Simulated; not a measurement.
## Two inputs for AlAs with Zr replacing Al

Cell: a supercell of AlAs (zinc blende type, F-43m) built from a structure deposited in the COD, with all atoms left at the host's positions.

Space group F-43m (No. 216); a = 16.9824 Å.

```
site  Wyckoff  site symmetry       x       y       z
  Zr       4a           -43m  0.0000  0.0000  0.0000
 Al2      48h            ..m  0.1667  0.0000  0.1667
 Al5      16e            .3m  0.3333  0.8333  0.1667
 Al9      16e            .3m  0.6667  0.6667  0.3333
Al15      24f           2.mm  0.5000  0.6667  0.5000
As28      16e            .3m  0.0833  0.9167  0.0833
As29      24g           2.mm  0.2500  0.9167  0.2500
As33      48h            ..m  0.5833  0.7500  0.4167
As41      16e            .3m  0.4167  0.5833  0.4167
As54       4c           -43m  0.7500  0.2500  0.7500
```

One atom of each set is listed; the run and its k-mesh use a cell of 54 atoms with edges of 12.01, 12.01, 12.01 Å.

Reference run. Method: Kohn–Sham DFT, PBE, plane waves and PAW, scalar-relativistic, 420 eV cutoff, Γ-centred 2×2×2 k-points, Fermi–Dirac smearing 0.01 eV, cell charge +1.

(1) The input is changed as follows: `scf.initial_density.chi_scale`: not typed → 0.1; `scf.occupations.width`: 0.01 → 0.3; `basis.ecutwfc`: not typed → 22.0 Ry. What happens to V_zz (10²¹ V/m²) and η?

## Answers

(1) 

```json
{"site": "Zr", "V_zz reference": "0.00", "η reference": "–", "V_zz changed": "0.00", "η changed": "–"}
{"site": "Al2", "V_zz reference": "0.77", "η reference": "0.07", "V_zz changed": "0.58", "η changed": "0.02"}
{"site": "Al5", "V_zz reference": "-0.094", "η reference": "0.00", "V_zz changed": "-0.039", "η changed": "0.00"}
{"site": "Al9", "V_zz reference": "-0.11", "η reference": "0.00", "V_zz changed": "-0.062", "η changed": "0.00"}
{"site": "Al15", "V_zz reference": "-0.070", "η reference": "0.90", "V_zz changed": "-0.037", "η changed": "0.69"}
{"site": "As28", "V_zz reference": "-10.21", "η reference": "0.00", "V_zz changed": "-10.95", "η changed": "0.00"}
{"site": "As29", "V_zz reference": "2.21", "η reference": "0.32", "V_zz changed": "1.43", "η changed": "0.25"}
{"site": "As33", "V_zz reference": "-0.99", "η reference": "0.02", "V_zz changed": "-0.52", "η changed": "0.09"}
{"site": "As41", "V_zz reference": "-0.031", "η reference": "0.00", "V_zz changed": "-0.050", "η changed": "0.00"}
```

The largest change of V_zz is on As29, from 2.21 to 1.43. In per cent, |V_zz| changes by -25 on Al, -47 to +7 on As (all sites that start above 0.5). Other sites without a gradient aren't listed. SCF iterations: 9 and 11. New warnings: cutoff below recommended. In the changed run the cutoff of 299 eV lies below the one recommended for these PAW files and the smearing of 0.30 eV is wide against a gap of 1.1 eV, so its values aren't converged ones.

On the reference run: The defect repeats with the cell of 54 atoms, so it feels its images: sites between two images don't show the values beside a lone defect, and zeros or small values of η there can come from the images' arrangement. A uniform background compensates the cell's charge. Without spin–orbit coupling (the program notes it for Zr) the gradients can shift by some per cent, and by up to a factor of two, as the program warns. The neighbours have not yet relaxed around the defect (largest force 1.7 eV/Å), so a real crystal will differ.

Of two timed runs behind this (inputs of 54 atoms), the shorter took 36 s of wall time and the longer 54 s, on 4 threads of Arm Neoverse V1. Launch command: `dft run input.yaml --threads 4 --pin off --max-ram 8192MiB --backend cpu --events-out ev --progress --plain --runs-dir out`. The machines were shared, so the times are rough. The program was a development build.
